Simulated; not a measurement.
ScAs:

```
CELL_PARAMETERS angstrom
0.00000 2.73200 2.73200
2.73200 0.00000 2.73200
2.73200 2.73200 0.00000
ATOMIC_POSITIONS crystal
As 0.50000 0.50000 0.50000
Sc 0.00000 0.00000 0.00000
```

* Program: an electronic-structure code
* Task: relaxation of cell and atoms
* Functional: revPBE
* Dispersion: D4
* Potentials or basis: built-in PAW
* Cutoff: 420 eV (not typed: the program's choice for these potentials)
* k mesh: 8 × 8 × 8
* Occupations: fermi-dirac, width 0.05 eV
* Spin: no spin polarisation

At the start: volume 20.39 Å³/atom.

**Question.** Where does the relaxation end?

**Answer.** It ends after 5 steps and the volume is 19.85 Å³/atom (-2.6 %); space group Fm-3m (No. 225, to 0.05 Å).

Step by step:
```tsv
step	energy change (eV)	largest force (eV/Å)	volume (Å³)
1	0.0000	0.0000	40.78
2	-0.0042	0.0000	38.96
3	-0.0082	0.0000	39.74
4	-0.0082	0.0000	39.71
5	-0.0080	0.0000	39.71
```

Final structure:
```yaml
crystal:
  lattice:
    - [0.00000, 2.70781, 2.70781]
    - [2.70781, 0.00000, 2.70781]
    - [2.70781, 2.70781, 0.00000]
  atoms:
    - { symbol: As, position: [0.50000, 0.50000, 0.50000] }
    - { symbol: Sc, position: [0.00000, 0.00000, 0.00000] }
```

Caveat: the plane-wave basis is chosen anew once the cell has moved, so the energies of steps on either side of that aren't comparable; the PAW data sets come from PBE, with cores solved anew for the run's functional, which leaves a small shift of forces and pressure.

Cost: the revPBE+D4 cell relaxation behind this (2 atoms in its input) took 1.7 s (wall time) on 2 threads of AMD EPYC 9R45 (Zen 5), with a peak memory of 0.4 GiB. The command was `dft run input.yaml --threads 2 --pin off --max-ram 5632MiB --backend cpu --events-out ev --progress --plain --runs-dir out`. The host was shared, so the time is rough. The program was a development build.
